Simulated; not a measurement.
## Bands of RbBr

```
Rb Br
1.0
     4.12608    0.00000    0.00000
     0.00000    4.12608    0.00000
     0.00000    0.00000    4.12608
Rb Br
1 1
Direct
  0.00000 0.00000 0.00000
  0.50000 0.50000 0.50000
```

Atom numbers follow the list: Rb1, Br2.

The conventional cell has a = 4.126 Å, b = 4.126 Å, c = 4.126 Å, α = 90.00°, β = 90.00°, γ = 90.00°. Rb (atom 1) has 8 Br at 3.57 Å as nearest neighbours. Around Br (atom 2) lie 8 Rb at 3.57 Å.

Structure from Materials Project entry mp-23303 (possibly hypothetical), not relaxed further.

Level of theory: DFT, r2SCAN, all-electron LAPW, scalar-relativistic.

Numerical set-up: a Γ-centred 7×7×7 k mesh, Fermi–Dirac smearing of 0.03 eV, basis error target 1 meV/atom, no spin polarisation.

Points in fractions of the reciprocal vectors of this cell: Γ (0, 0, 0), X (0, 0.5, 0), M (0.5, 0.5, 0), R (0.5, 0.5, 0.5). The path joins them by straight lines in the order Γ–X–M–Γ–R–X–R–M; legs that retrace an earlier one aren't tabulated. Energies are in eV from the top of the valence band.

Problem. Is there a gap, and where are the band edges?

Solution. 4.83 eV, indirect from M (0.5, 0.5, 0) to Γ.

Problem. List the levels between -8 and 6 eV at the symmetry points.

Solution. 
Γ: -0.15 (×3), 4.83
X: -1.70, -0.22 (×2)
M: -1.06 (×2), 0.00, 5.93
R: -1.34 (×3)

Kohn–Sham gaps of semilocal functionals usually fall short of measured ones.

Cost: the run behind this (2 atoms in its input) needed 12 s on one thread (processor not recorded). The program was a development build.
